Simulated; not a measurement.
Crystal: AlFe.

```
Fe Al
1.0
     2.91000    0.00000    0.00000
     0.00000    2.91000    0.00000
     0.00000    0.00000    2.91000
Fe Al
1 1
Direct
  0.50000 0.50000 0.50000
  0.00000 0.00000 0.00000
```

Base run:

| Item | Value |
| --- | --- |
| Program | unnamed code |
| Functional | PBE |
| Potentials or basis | built-in PAW |
| Cutoff | 420 eV (not typed: the program's choice for these potentials) |
| k mesh | 8 × 8 × 8 |
| Occupations | fermi-dirac, width 0.05 eV |
| Spin | collinear spin, ferromagnetic start |
| Starting moments | [6.0, 0.0] μB |
| Fixed moment | 6 μB |

Its results: pressure 80.6 GPa; site moments Fe +4.23; Al +0.58 μB.

Question: The run is repeated on the same cell with these changes: fixed moment from 6 μB to 0.8 μB; moments at the start from [6.0, 0.0] to [0.8, 0.0]. What comes out?

Answer: Pressure -5.6 GPa; site moments Fe +0.84; Al -0.03 μB.

Caveats: the total moment is fixed, so each spin has its own Fermi level; the thresholds are loose for stress; the pressure on the cell as given is tens of GPa (some runs).

Time and hardware: of two timed runs behind this (PBE single point; inputs of 2 atoms), the shorter took 0.91 s of wall time and the longer 1.4 s, on 2 threads of Arm Neoverse V2. The hosts were shared with other jobs. The program was a development build.
